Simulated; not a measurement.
Crystal: MnPt.

```xyz
2
Lattice="2.8300 0.0000 0.0000 0.0000 2.8300 0.0000 0.0000 0.0000 3.6600" Properties=species:S:1:pos:R:3 pbc="T T T"
Pt    1.4150    1.4150    1.8300
Mn    0.0000    0.0000    0.0000
```

```yaml
Program: an electronic-structure code
Task: relaxation of cell and atoms
Functional: HF
Potentials_or_basis: built-in PAW
Cutoff: "420 eV (not typed: the program's choice for these potentials)"
k_mesh: 5 × 5 × 4
Occupations: fermi-dirac, width 0.05 eV
Spin: collinear spin, ferromagnetic start
Starting_moments: "[0.0, 4.0] μB"
```

At the start: volume 14.66 Å³/atom.

Problem. Where does the relaxation end?

Solution. It ends after 8 steps and the volume is 17.62 Å³/atom (+20.2 %); space group P4/mmm (No. 123, to 0.05 Å); moment 4.82 μB per cell.

The path:
```
step  energy change (eV)  largest force (eV/Å)  volume (Å³)
   1              0.0000                0.0000        29.31
   2             -0.7103                0.0000        32.61
   3             -0.8539                0.0000        34.54
   4             -0.8568                0.0000        35.14
   5             -0.8563                0.0000        35.29
   6             -0.8854                0.0000        35.29
   7             -0.8858                0.0000        35.23
   8             -0.8853                0.0000        35.23
```

Final structure:
```
CELL_PARAMETERS angstrom
3.13483 0.00000 0.00000
0.00000 3.13483 0.00000
0.00000 0.00000 3.58502
ATOMIC_POSITIONS crystal
Pt 0.50000 0.50000 0.50000
Mn 0.00000 0.00000 0.00000
```

Caveat: the k mesh is coarse (spacing up to 0.44 Å⁻¹), so the values aren't converged, least of all with exact exchange; the magnetic or orbital state may not be the lowest; the volume moved by over 15 %; the plane-wave basis is chosen anew once the cell has moved, so the energies of steps on either side of that aren't comparable; the pressure holds a Pulay correction of +0.9 GPa for the finite cutoff; the volume moved by +20 % from the deposited cell, more than functionals usually miss; the PAW data sets come from PBE, with cores solved anew for the run's functional, which leaves a small shift of forces and pressure.

Time and hardware: the HF cell relaxation behind this (2 atoms in its input) took 2.6 min on 2 threads of Intel Xeon 6975P-C (Granite Rapids), with a peak memory of 1 GiB. Launch command: `dft run input.yaml --threads 2 --pin off --max-ram 5632MiB --backend cpu --events-out ev --progress --plain --runs-dir out`. The host was shared, and the program was a development build.
